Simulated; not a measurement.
Computed with DFT PBE, scalar-relativistic, plane waves, PAW. All cells share a 420 eV cutoff and Γ-centred k meshes spaced at most about 0.3 Å⁻¹ (2π included). No spin polarisation in the final relaxations.

These are static total energies at zero pressure. Lower structures may exist.

Task: Order these relaxed structures of MgTe by energy, lowest first, with the energy over the lowest of them.
A. Space group Cmcm (No. 63), orthorhombic, a = 4.080 Å, b = 16.169 Å, c = 4.083 Å. Around Mg lie 5 Te at 2.86–2.96 Å; Te has 5 Mg at 2.86–2.96 Å.
B. Space group Fm-3m (No. 225), cubic, a = 5.975 Å. Around Mg lie 6 Te at 2.99 Å; Te has 6 Mg at 2.99 Å.
C. Space group P6_3/mmc (No. 194), hexagonal, a = 4.234 Å, c = 6.878 Å. Mg is surrounded by 6 Te at 2.99 Å and 2 Mg at 3.44 Å; around Te lie 6 Mg at 2.99 Å.
D. Space group P6_3mc (No. 186), hexagonal, a = 4.610 Å, c = 7.497 Å. Around Mg lie 4 Te at 2.82 Å; around Te lie 4 Mg at 2.82 Å.

Result: D (0 meV/atom), C (50 meV/atom), B (65 meV/atom), A (126 meV/atom). Forms: D wurtzite type, P6_3mc; C nickel arsenide type, P6_3/mmc; B rock salt type, Fm-3m; A Cmcm. Counting Te atoms around Mg (those within 1.25 times the shortest such distance or 1.15 times the sum of covalent radii): D has Mg 4; C has Mg 6; B has Mg 6; A has Mg 5.

No dispersion correction is applied, so the spacing and binding between layers, chains or molecules are poorly described (Cmcm), and this can change margins and order among such cells. These runs have no spin–orbit coupling, which can matter for Te. The P6_3mc cell at 34.5 Å³/atom was relaxed from a cell as deposited in COD. The P6_3/mmc cell at 26.7 Å³/atom was relaxed from a Materials Project cell. The Fm-3m cell at 26.7 Å³/atom was relaxed from a Materials Project cell. With atoms moved at random, P6_3mc and P6_3/mmc came back. Other cells relaxed within their symmetry can be saddle points. Some candidate types were left out of the draw beforehand, so a known form may be missing.

Cost: 4 of the runs behind this (PBE cell relaxation; inputs of 2 to 4 atoms) took 6.9 to 88 s of wall time each, on one thread of Intel Xeon 6975P-C (Granite Rapids). Launch command: `dft run input.yaml --threads 1 --pin off --max-ram 2560MiB --backend cpu --events-out ev --progress --plain --runs-dir out`. The hosts were shared, and the program was a development build.
